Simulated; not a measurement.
# Rigid cleavage in CdTe

Computed with DFT PBE, scalar-relativistic, plane waves, PAW. Settings: plane waves to 420 eV, k-mesh 7×5×3 (Γ-centred), Gaussian smearing 0.05 eV. No spin polarisation. Energies are free energies at this smearing, counted from the undisturbed cell; pressure is positive in compression.

Reference structure (as given, not relaxed at this level; it stands at -0.2 GPa; this form isn't the usual structure):

```
Cd Te
1.0
    -2.36054   -4.03615    0.00000
     0.00000    0.00000   -7.63690
     9.44216   -8.07230    0.00000
Cd Te
6 6
Direct
  0.13130 0.00017 0.11617
  0.46463 0.00017 0.44951
  0.79796 0.00017 0.78284
  0.20204 0.50017 0.88386
  0.53537 0.50017 0.21719
  0.86870 0.50017 0.55053
  0.24292 0.12483 0.89408
  0.57625 0.12483 0.22741
  0.90959 0.12483 0.56075
  0.09041 0.62483 0.10595
  0.42375 0.62483 0.43929
  0.75708 0.62483 0.77262
```

The cut lies on the cell's a–b face, a (1 1 0) plane (indices in the standard cell, whose axes needn't be the Cartesian ones shown) of area 35.71 Å², between layers 2.59 Å apart. Vector c is lengthened by d along the normal with the atoms' Cartesian places fixed: one unrelaxed cut a cell.

| d (Å) | energy (J/m²) |
| --- | --- |
| -0.30 | 0.18 |
| -0.15 | 0.03 |
| 0.00 | 0.00 |
| 0.25 | 0.07 |
| 0.50 | 0.19 |
| 0.75 | 0.32 |
| 1.00 | 0.43 |
| 1.50 | 0.59 |
| 2.00 | 0.66 |
| 3.00 | 0.72 |
| 4.50 | 0.74 |
| 6.00 | 0.74 |

Predict the traction dE/dd (GPa) at each point.

| d (Å) | traction dE/dd (GPa) |
| --- | --- |
| -0.30 | -14.4 |
| -0.15 | -5.3 |
| 0.00 | 0.2 |
| 0.25 | 4.4 |
| 0.50 | 5.4 |
| 0.75 | 4.9 |
| 1.00 | 4.0 |
| 1.50 | 2.1 |
| 2.00 | 1.0 |
| 3.00 | 0.3 |
| 4.50 | 0.0 |
| 6.00 | 0.0 |

Cost: 12 runs of about 32 core-minutes in all, on Intel Xeon Platinum 8375C (Ice Lake) (shared hosts).